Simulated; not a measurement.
# NaMgF3 (Pm-3m): further runs

Runs on NaMgF3. Level: PBEsol. Tasks: relaxation of cell and atoms.

Program: an electronic-structure code. These are calculated values, not measurements. Logs are shortened: lines on timing, memory, paths and dates and some standing lists are left out, and cuts for length are marked.

## 1. Starting point

The structure is cubic, space group Pm-3m (No. 221). The conventional cell has a = 3.951 Å, b = 3.951 Å, c = 3.951 Å, α = 90.00°, β = 90.00°, γ = 90.00°. Around Mg (site symmetry m-3m) lie 6 F at 1.98 Å. Na (site symmetry m-3m) is surrounded by 12 F at 2.79 Å. F (site symmetry 4/mmm) has 2 Mg at 1.98 Å as nearest neighbours.

The cell comes from a database or a generator and needn't be the stable form of this composition.

## 2. Relaxation of cell and atoms, PBEsol

Contents of input.yaml:

```yaml
crystal:
  lattice:
    - [3.950839, 0.0, 0.0]
    - [0.0, 3.950839, 0.0]
    - [0.0, 0.0, 3.950839]
  atoms:
    - { symbol: Mg, position: [0.5, 0.5, 0.5] }
    - { symbol: Na, position: [0.0, 0.0, 0.0] }
    - { symbol: F, position: [0.0, 0.5, 0.5] }
    - { symbol: F, position: [0.5, 0.0, 0.5] }
    - { symbol: F, position: [0.5, 0.5, 0.0] }
hamiltonian:
  xc: pbesol
  pseudopotentials: { kind: paw }
kpoints:
  mp_grid: { grid: [7, 7, 7] }
scf:
  occupations: { method: fermi_dirac, width: 0.05 }
output:
  forces: true
  stress: true
  eigenvalues: true
  write_density: true
  write_potential: true
  elf: true
  volumetric_format: npy
relax:
  f_tol: 0.01
  max_steps: 40
  cell: { stress_tol: 0.05 }
```

Potentials or basis: built-in PAW.

Launch:

```
> dft run input.yaml --threads 2 --pin off --max-ram 5632MiB --backend cpu --events-out ev --progress --plain --runs-dir out
```

Standard output:

```text
Warning: RAYON_NUM_THREADS=2 ignored (pool sized by the plan → 2); use --threads N
Engine: dft, x86_64-unknown-linux-gnu
Pseudopotentials: kind: paw
Pseudopotential: Mg, paw, valence charge 10, recommended cutoff 420 eV (normal), Mg.paw
Pseudopotential: Na, paw, valence charge 9, recommended cutoff 420 eV (normal), Na.paw
Pseudopotential: F, paw, valence charge 7, recommended cutoff 420 eV (normal), F.paw
Functional definition: PBEsol
  exchange = pbesol_x
  correlation = pbesol_c
Crystal: 5 atoms, lattice volume = 61.669 Å³
Basis set: ecut = 420 eV, 1213 PW (Γ), exchange–correlation on 54×54×54 points (8 copies of the dense FFT grid, shifted against one another)
Bands: 25, of which v1, the nominal top of the filled ones, is band 20 counted from 1 (19 counted from 0)
Symmetry: 48 space group operations
Space group: Pm-3m (ITA 221), of the structure as read, at distance tolerance 4.0e-5 Å
k-points: 20 of 343
Non-local potential: Mg, projectors of the file, l = 0: 3, l = 1: 2, l = 2: 1
Non-local potential: Na, projectors of the file, l = 0: 3, l = 1: 2, l = 2: 1
Non-local potential: F, projectors of the file, l = 0: 2, l = 1: 2, l = 2: 1
PAW form: soft (Blöchl's): semilocal exchange-correlation on the pseudo side does not see the compensation charge
PAW frozen core: Mg, regenerated for the run's functional, and the local potential with it (the file was generated under x = pbe(κ = 0.804, μ = 0.2195149727645171), c = pbe(β = 0.06672455060314922))
PAW frozen core: Na, regenerated for the run's functional, and the local potential with it (the file was generated under x = pbe(κ = 0.804, μ = 0.2195149727645171), c = pbe(β = 0.06672455060314922))
PAW frozen core: F, regenerated for the run's functional, and the local potential with it (the file was generated under x = pbe(κ = 0.804, μ = 0.2195149727645171), c = pbe(β = 0.06672455060314922))
PAW one-centre angular grid: Mg, 110 points (default); XC on 64 Gauss nodes
PAW one-centre angular grid: Na, 110 points (default); XC on 64 Gauss nodes
PAW one-centre angular grid: F, 110 points (default); XC on 64 Gauss nodes
Initial density: superposition of atomic densities (neutral atoms: chi_scale 0, normalization atom), corrected by the library's trained network
Initial wavefunctions: pseudopotential atomic-orbital guess
Functional: x = pbesol(κ = 0.804, μ = 0.12345679012345678), c = pbesol(β = 0.046)
SCF iter   1: F=—  HF=-5796.809734 eV  |F-HF|=—  |Δ(HF+E_count)|=         —  Δρ=1.32e-2  dr2=6.55e-2  ethr=1.77e-3  ⟨swp⟩=6.0  Hψ=2312  notcnv=0
preconditioner: auto → Resta (q_TF=auto, 2.538 Å⁻¹)  ε∞=2.6  [insulator: Δε(μ)=5.701 eV  Ē_g=20.779 eV  σ=0.050 eV  W_gap=1.00  n_scr=18 (ndim 8)  ℏωp=25.9 eV  f_vac=0.129  D(μ)=0.00/eV (n_scr^D=0)  ε∞_Penn≈2.6]
SCF iter   2: F=—  HF=-5796.788916 eV  |F-HF|=—  |Δ(HF+E_count)|=   2.08e-2  Δρ=2.34e-3  dr2=1.03e-3  ethr=1.64e-4  ⟨swp⟩=2.1  Hψ=984  notcnv=0  defer=20
SCF iter   3: F=—  HF=-5796.788574 eV  |F-HF|=—  |Δ(HF+E_count)|=   3.42e-4  Δρ=6.73e-4  dr2=1.52e-4  ethr=2.57e-6  ⟨swp⟩=2.0  Hψ=768  notcnv=0  defer=20
SCF iter   4: F=—  HF=-5796.788611 eV  |F-HF|=—  |Δ(HF+E_count)|=   3.73e-5  Δρ=1.73e-4  dr2=1.06e-5  ethr=3.79e-7  ⟨swp⟩=2.6  Hψ=800  notcnv=0  defer=20
SCF iter   5: F=—  HF=-5796.788564 eV  |F-HF|=—  |Δ(HF+E_count)|=   4.73e-5  Δρ=3.58e-5  dr2=4.70e-7  ethr=2.64e-8  ⟨swp⟩=2.0  Hψ=868  notcnv=0  defer=20
SCF iter   6: F=-5796.788564 eV  HF=-5796.788564 eV  |F-HF|=5.20e-8  |Δ(HF+E_count)|=   1.17e-7  Δρ=1.28e-5  dr2=8.29e-8  ethr=2.50e-10  ⟨swp⟩=11.6  Hψ=3608  notcnv=0
SCF 1 converged in 6 iterations: F = -5796.788564 eV  dr2 = 8.29e-8
relax step   1: F+E_penalty+E_count = -5796.78856399 eV  Δ(F+E_penalty+E_count) = +0.000e0 eV  max|allowed force component| = 2.093e-29 eV/Å  Δτ_max = 0.0000 Å  P = -2.294 GPa  Ω = 61.669 Å³  (6 SCF iters, dr2 threshold 1.00e-7 eV, accepted)
[... 23 lines left out ...]
relax step   5: F+E_penalty+E_count = -5796.80401283 eV  Δ(F+E_penalty+E_count) = -5.553e-4 eV  max|allowed force component| = 7.649e-30 eV/Å  Δτ_max = 0.0000 Å  P = +0.001 GPa  Ω = 59.652 Å³  energy of the carried Pulay correction = +4.893e-4 eV  (5 SCF iters, dr2 threshold 6.89e-8 eV, accepted)
[... 10 lines left out ...]
relax step   6: F+E_penalty+E_count = -5796.80322775 eV  Δ(F+E_penalty+E_count) = +7.851e-4 eV  max|allowed force component| = 4.937e-30 eV/Å  Δτ_max = 0.0000 Å  P = -0.010 GPa  Ω = 59.652 Å³  stress off target by 9.51e-3 GPa  SCF on the basis re-selected at this cell (its energy is not comparable with the rows above)  (7 SCF iters)
basis re-selected at this cell: Δ(F+E_penalty+E_count) = +7.851e-4 eV, ΔP = -0.011 GPa vs the last step (what re-selecting the basis moved, of the pressure what is left beyond the Pulay correction that the steps carried, after the strain that the cell walked since its last selection, with what the two solves' SCF thresholds leave and, on support functions, any second-order correction that the steps lacked; it is no measure of the basis error at this ecutwfc). This SCF's stress stands 9.51e-3 GPa from its target on what of the cell is left free (relax.cell.stress_tol is 5.00e-2 GPa) and its largest allowed force component is 4.94e-30 eV/Å (relax.f_tol is 1.00e-2 eV/Å): within both
SCF converged after 7 iterations
Free energy (F): -5796.803228 eV
Harris-Foulkes:  -5796.803228 eV  (|F-HF|=9.09e-12)
Internal energy: -5796.803228 eV  (E = F + TS)
E sigma→0 (E₀):  -5796.803228 eV
Fermi energy:    4.802802 eV
--- Per-component energies (eV) ---
  E_band       = -653.375029
  E_kinetic    = 820.386771
  E_local      = -4455.882252  (includes V_loc(G=0)·N_el)
  E_nonlocal   = 432.765324
  E_hartree    = 1603.117865
  E_xc         = -305.429402
  E_vxc        = -394.314937  (∫ρ·V_xc dr)
  E_paw        = -1115.613537  (= ΣΔE_a)
  E_vpaw       = -262.571639  (= ΣTr[D̂ρ^β])
  E_aug_tail   = 0.006025  (compensation charges beyond the density's cutoff)
  E_ewald      = -2776.394906
  E_core_change = 0.240884  (= ΣΔE_core)
  E_smearing   = -0.000000  (= −TS)
  E_closure    = -0.000000  (closes the sum)
  Σ components = -5796.803228   (vs F -5796.803228, Δ=0.00e0)
--- Forces (eV/Å), atoms counted from 1 ---
  atom   1  Mg    -0.00000000    -0.00000000     0.00000000
  atom   2  Na     0.00000000     0.00000000    -0.00000000
  atom   3  F      0.00000000    -0.00000000     0.00000000
  atom   4  F      0.00000000     0.00000000    -0.00000000
  atom   5  F     -0.00000000    -0.00000000    -0.00000000
  max |Σ_I F_I| component: 1.54e-29 eV/Å
--- Stress (GPa, compression-positive) ---
       -0.009510       0.000000       0.000000
        0.000000      -0.009510      -0.000000
        0.000000      -0.000000      -0.009510
  P = ⅓ Tr σ = -0.0095 GPa (-0.095 kbar)
--- Band table (eV; the first three rows and the last of 20) ---
  k-point 0: bands = ["-68.3205", "-46.2095", "-35.2828", "-35.2828", "-35.2828", "-18.5392", "-18.2792", "-18.2792", "-18.2792", "-17.7115", "-17.7115", "-1.0148", "-1.0148", "-1.0148", "1.0452", "1.0452", "1.0452", "1.2689", "1.2689", "1.2689", "7.7141", "15.2108", "15.2108", "15.2795", "17.3018"]
  k-point 1: bands = ["-68.3205", "-46.2095", "-35.2847", "-35.2827", "-35.2827", "-18.5334", "-18.2789", "-18.2789", "-18.2534", "-17.7298", "-17.7097", "-0.9827", "-0.9611", "-0.9611", "0.9975", "0.9975", "1.0050", "1.0480", "1.2360", "1.2360", "8.0654", "14.4310", "15.4602", "15.5063", "17.1133"]
  k-point 2: bands = ["-68.3204", "-46.2093", "-35.2891", "-35.2826", "-35.2826", "-18.5296", "-18.2782", "-18.2782", "-18.1695", "-17.7877", "-17.7057", "-0.8661", "-0.8229", "-0.8229", "0.5422", "0.8372", "0.8372", "0.9146", "1.1994", "1.1994", "8.9785", "13.0801", "16.0787", "16.1249", "16.8439"]
[... 1 line left out ...]
--- Relaxed structure (4 steps of the walk, 4 accepted, 2 SCFs on fresh bases) ---
  F+E_penalty+E_count = -5796.80322775 eV   max|allowed force component| = 4.937e-30 eV/Å   (the final SCF, on the basis selected at the relaxed cell)
  cell:  # Å, volume = 59.6522 Å³
    - [3.9072882268301425, -3.611118645726067e-35, -9.62964972193618e-35]
    - [3.1697597001373255e-34, 3.9072882268301425, -3.209883240645393e-35]
    - [6.419766481290786e-35, -3.209883240645393e-35, 3.9072882268301425]
  atoms:
    - { symbol: Mg, position: [0.5, 0.5, 0.5] }
    - { symbol: Na, position: [-1.878804728132152e-36, -3.9353342283000465e-37, -1.3964089196549387e-37] }
    - { symbol: F, position: [4.062280492690512e-37, 0.5, 0.5] }
    - { symbol: F, position: [0.5, 1.1425163889578357e-37, 0.5] }
    - { symbol: F, position: [0.5, 0.5, 1.9041939819310564e-38] }
```

It took 6.9 s on 2 threads of Intel Xeon Platinum 8375C at 2.90GHz (Ice Lake), shared host; peak memory 0.41 GiB.

Results:

```yaml
Free_energy: -5796.8032 eV
Relaxed_volume: 11.93 Å³/atom
Relaxed_cell: a = 3.907 Å, b = 3.907 Å, c = 3.907 Å, α = 90.00°, β = 90.00°, γ = 90.00°
Space_group_after_relaxing_to_0.05_Å: Pm-3m (No. 221)
Energy_gained_by_relaxing: 2.9 meV/atom
Ionic_steps: 6
Pressure_after_relaxing: 0.0 GPa
Band_gap_on_the_k_mesh: 6.03 eV, indirect (least direct gap 6.45 eV)
```

Step by step:
```csv
step,energy change (eV),largest force (eV/Å),volume (Å³)
1,0.0000,0.0000,61.67
2,-0.0118,0.0000,60.90
3,-0.0207,0.0000,59.78
4,-0.0149,0.0000,59.78
5,-0.0154,0.0000,59.65
6,-0.0147,0.0000,59.65
```

Final structure:
```cif
data_structure
_symmetry_space_group_name_H-M 'P 1'
_symmetry_Int_Tables_number 1
_cell_length_a 3.9073
_cell_length_b 3.9073
_cell_length_c 3.9073
_cell_angle_alpha 90.000
_cell_angle_beta 90.000
_cell_angle_gamma 90.000
_cell_volume 59.65
loop_
_atom_site_label
_atom_site_type_symbol
_atom_site_fract_x
_atom_site_fract_y
_atom_site_fract_z
_atom_site_occupancy
Mg1 Mg 0.50000 0.50000 0.50000 1
Na1 Na 0.00000 0.00000 0.00000 1
F1 F 0.00000 0.50000 0.50000 1
F2 F 0.50000 0.00000 0.50000 1
F3 F 0.50000 0.50000 0.00000 1
```

Levels at points of the mesh, in eV from the valence-band top:
```
           k point  band 17  band 18  band 19  band 20  band 21  band 22  band 23  band 24
(0.00, 0.00, 0.00)    -0.64    -0.42    -0.42    -0.42     6.03    13.53    13.53    13.59
```

Caveat: odd divisions of the mesh miss points on the zone boundary, where band edges often lie, so the gap on the mesh can be too wide; the plane-wave basis is chosen anew once the cell has moved, so the energies of steps on either side of that aren't comparable; the pressure holds a Pulay correction of +0.6 GPa for the finite cutoff; the PAW data sets come from PBE, with cores solved anew for the run's functional, which leaves a small shift of forces and pressure.

## 3. Relaxation of cell and atoms, PBEsol, target pressure 2 GPa, at which the enthalpy is minimised

Changes to input.yaml since step 2:

```diff
@@ -29,2 +29,2 @@
   max_steps: 40
-  cell: { stress_tol: 0.05 }
+  cell: { stress_tol: 0.05, p_target: 2.0 }
```

Potentials or basis: built-in PAW.

Launch:

```
> dft run input.yaml --threads 2 --pin off --max-ram 5632MiB --backend cpu --events-out ev --progress --plain --runs-dir out
```

Run time: 8.2 s. Hardware: 2 threads of Intel Xeon Platinum 8375C at 2.90GHz (Ice Lake), shared host; peak memory 0.41 GiB.

The run converged. Its results:

- Free energy: -5796.7942 eV
- Relaxed volume: 11.63 Å³/atom
- Relaxed cell: a = 3.874 Å, b = 3.874 Å, c = 3.874 Å, α = 90.00°, β = 90.00°, γ = 90.00°
- Space group after relaxing (to 0.05 Å): Pm-3m (No. 221)
- Energy change on relaxing (the enthalpy is what falls): -1.1 meV/atom
- Ionic steps: 7
- Pressure after relaxing: 2.0 GPa
- Band gap on the k mesh: 6.15 eV, indirect (least direct gap 6.57 eV)

The path:
```csv
step,energy change (eV),largest force (eV/Å),volume (Å³)
1,0.0000,0.0000,61.67
2,-0.0183,0.0000,60.23
3,-0.0163,0.0000,58.27
4,-0.0174,0.0000,58.39
5,-0.0087,0.0000,58.39
6,-0.0069,0.0000,58.15
7,-0.0056,0.0000,58.15
```

Final structure:
```cif
data_structure
_symmetry_space_group_name_H-M 'P 1'
_symmetry_Int_Tables_number 1
_cell_length_a 3.8742
_cell_length_b 3.8742
_cell_length_c 3.8742
_cell_angle_alpha 90.000
_cell_angle_beta 90.000
_cell_angle_gamma 90.000
_cell_volume 58.15
loop_
_atom_site_label
_atom_site_type_symbol
_atom_site_fract_x
_atom_site_fract_y
_atom_site_fract_z
_atom_site_occupancy
Mg1 Mg 0.50000 0.50000 0.50000 1
Na1 Na 0.00000 0.00000 0.00000 1
F1 F 0.00000 0.50000 0.50000 1
F2 F 0.50000 0.00000 0.50000 1
F3 F 0.50000 0.50000 0.00000 1
```

Levels at points of the mesh, in eV from the valence-band top:
```
           k point  band 16  band 17  band 18  band 19  band 20  band 21  band 22  band 23  band 24  band 25
(0.00, 0.00, 0.00)    -0.67    -0.67    -0.42    -0.42    -0.42     6.15    13.63    13.63    13.91    15.87
```

Caveat: odd divisions of the mesh miss points on the zone boundary, where band edges often lie, so the gap on the mesh can be too wide; the plane-wave basis is chosen anew once the cell has moved, so the energies of steps on either side of that aren't comparable; the pressure holds a Pulay correction of +0.6 GPa for the finite cutoff; the PAW data sets come from PBE, with cores solved anew for the run's functional, which leaves a small shift of forces and pressure. A k mesh can miss the band edges.

## 4. Relaxation of cell and atoms, PBEsol, target pressure 5 GPa, at which the enthalpy is minimised

Changes to input.yaml since step 3:

```diff
@@ -29,2 +29,2 @@
   max_steps: 40
-  cell: { stress_tol: 0.05, p_target: 2.0 }
+  cell: { stress_tol: 0.05, p_target: 5.0 }
```

Launch:

```
> dft run input.yaml --threads 2 --pin off --max-ram 5632MiB --backend cpu --events-out ev --progress --plain --runs-dir out
```

Run time: 8.8 s. Hardware: 2 threads of Intel Xeon Platinum 8375C at 2.90GHz (Ice Lake), shared host; peak memory 0.41 GiB.

The run converged. Its results:

```
Free energy                                            : -5796.7527 eV
Relaxed volume                                         : 11.24 Å³/atom
Relaxed cell                                           : a = 3.831 Å, b = 3.831 Å, c = 3.831 Å, α = 90.00°, β = 90.00°, γ = 90.00°
Space group after relaxing (to 0.05 Å)                 : Pm-3m (No. 221)
Energy change on relaxing (the enthalpy is what falls) : +7.2 meV/atom
Ionic steps                                            : 7
Pressure after relaxing                                : 5.0 GPa
Band gap on the k mesh                                 : 6.31 eV, indirect (least direct gap 6.74 eV)
```

The path:
```
step  energy change (eV)  largest force (eV/Å)  volume (Å³)
   1              0.0000                0.0000        61.67
   2             -0.0214                0.0000        59.23
   3              0.0243                0.0000        56.20
   4              0.0160                0.0000        56.49
   5              0.0275                0.0000        56.49
   6              0.0346                0.0000        56.21
   7              0.0358                0.0000        56.21
```

Final structure:
```yaml
crystal:
  lattice:
    - [3.83061, 0.00000, 0.00000]
    - [0.00000, 3.83061, 0.00000]
    - [0.00000, 0.00000, 3.83061]
  atoms:
    - { symbol: Mg, position: [0.50000, 0.50000, 0.50000] }
    - { symbol: Na, position: [0.00000, 0.00000, 0.00000] }
    - { symbol: F, position: [0.00000, 0.50000, 0.50000] }
    - { symbol: F, position: [0.50000, 0.00000, 0.50000] }
    - { symbol: F, position: [0.50000, 0.50000, 0.00000] }
```

Levels at points of the mesh, in eV from the valence-band top:
```csv
k point,band 17,band 18,band 19,band 20,band 21,band 22,band 23,band 24
"(0.00, 0.00, 0.00)",-0.70,-0.43,-0.43,-0.43,6.31,13.76,13.76,14.36
```

Caveat: odd divisions of the mesh miss points on the zone boundary, where band edges often lie, so the gap on the mesh can be too wide; the plane-wave basis is chosen anew once the cell has moved, so the energies of steps on either side of that aren't comparable; the pressure holds a Pulay correction of +0.7 GPa for the finite cutoff; the PAW data sets come from PBE, with cores solved anew for the run's functional, which leaves a small shift of forces and pressure. A k mesh can miss the band edges.

## 5. Summary

```tsv
cell	target pressure (GPa)	gap on the mesh (eV)	pressure (GPa)
relaxed	0	6.03	0.0
relaxed to 2 GPa	2	6.15	2.0
relaxed to 5 GPa	5	6.31	5.0
```

Alike in all rows: task relaxation of cell and atoms; level PBEsol; potentials or basis built-in PAW; no spin polarisation; k mesh 7 × 7 × 7; cutoff (eV) 420; smearing fermi-dirac 0.05 eV.

Caveats: odd divisions of the mesh miss points on the zone boundary, where band edges often lie, so the gap on the mesh can be too wide; the plane-wave basis is chosen anew once the cell has moved, so the energies of steps on either side of that aren't comparable; the PAW data sets come from PBE, with cores solved anew for the run's functional, which leaves a small shift of forces and pressure.

Absolute energies hang on the potentials; compare differences alone.
